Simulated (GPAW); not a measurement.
The system is GaAs.

```xyz
4
Lattice="3.9936 0.0000 0.0000 -1.9968 3.4586 0.0000 0.0000 0.0000 6.5861" Properties=species:S:1:pos:R:3 pbc="T T T"
As    1.9968    1.1529    5.7564
As    0.0000    2.3057    2.4633
Ga    1.9968    1.1529    3.2929
Ga    0.0000    2.3057    6.5860
```

Measurements of this composition are mostly on another form, of space group No. 216.

Program: GPAW 26.7.0. Alike in all runs: cell as given; smearing fermi-dirac 0.05 eV. Hardware: 1 thread of Arm Neoverse V1, on a shared host.

Q: Order these runs on this cell by their wall time, lowest first.
A. task band structure; level mBEEF; potentials or basis GPAW PAW data sets (gpaw-data 1.2.1), pw; spin SOC, no magnetisation; k mesh 6 × 6 × 3; cutoff (eV) 600; maxiter 150; band path GMKGALHA,LM,KH; band points 60; spin axis theta (degrees) 54.7; spin axis phi (degrees) 45
B. task single point; level LDA; potentials or basis the program's PAW data sets (release 1.2.1) made for this functional, pw; spin off; k mesh 6 × 6 × 4; cutoff (eV) 450; maxiter 80
C. task band structure; level PW91; potentials or basis PAW data sets generated in the run's folder for this functional, pw; spin SOC, no magnetisation; k mesh 6 × 6 × 3; cutoff (eV) 600; maxiter 150; band path GMKGALHA,LM,KH; band points 60; spin axis theta (degrees) 90; spin axis phi (degrees) 45

A: B (15 s), C (70 s), A (230 s).

Caveats: spin-orbit coupling was added after a scalar SCF, so levels and gaps hold it while energy, forces, pressure and moments don't (some runs).
